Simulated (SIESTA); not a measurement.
The system is ZrO2.

```xyz
3
Lattice="0.0000 2.5451 2.5451 2.5451 0.0000 2.5451 2.5451 2.5451 0.0000" Properties=species:S:1:pos:R:3 pbc="T T T"
Zr    0.0000    0.0000    0.0000
O     3.8176    3.8176    3.8176
O     1.2725    1.2725    1.2725
```

Measurements of this composition are mostly on another form, of space group No. 14.

```yaml
Program: SIESTA 5.4.2
Task: single point
Functional: PBE
Potentials_or_basis: PseudoDojo 0.4 standard (PBE files)
Basis: DZP (energy shift 0.003 Ry; two zetas on semicore shells)
Grid_cutoff: 800 Ry
Energy_shift: 0.003 Ry
k_mesh: 9 × 9 × 9
Occupations: fermi-dirac, width 0.05 eV
Spin: no spin polarisation
```

On this cell: pressure 9.8 GPa; largest force zero by symmetry; band gap on the k mesh 3.19 eV, indirect (least direct gap 3.68 eV).

The same run follows on a disturbed copy (atoms moved at random, drawn with an rms of 0.05 Å):

```
Zr O
1.0
     0.00000    2.54507    2.54507
     2.54507    0.00000    2.54507
     2.54507    2.54507    0.00000
Zr O
1 2
Direct
  0.98815 0.99609 0.01853
  0.75562 0.75533 0.73416
  0.25432 0.26090 0.23340
```

Question: What changes?

Answer: The energy moves by +13.5 meV/atom; pressure 11.0 GPa; largest force 0.781 eV/Å; band gap on the k mesh 3.27 eV, indirect (least direct gap 3.74 eV).

Forces on the atoms (eV/Å):
```
Zr  -0.415 -0.352  0.560
O    0.412  0.226 -0.237
O    0.007  0.126 -0.319
```

Stress tensor (GPa, compression positive):
```
10.98  0.03 -0.47
 0.03 11.02 -1.11
-0.47 -1.11 10.90
```

Caveats: an odd mesh through Γ misses points on the zone boundary, where band edges often lie; the basis of atomic orbitals isn't converged, which shifts pressures, moduli and gaps.

Cost: of two timed runs behind this (PBE single point; inputs of 3 atoms), the shorter took 61 s of wall time and the longer 63 s, on one thread of Arm Neoverse V1. Launch command: `siesta < ZrO2.fdf > ZrO2.out 2>&1`. The hosts were shared, so the times are rough.
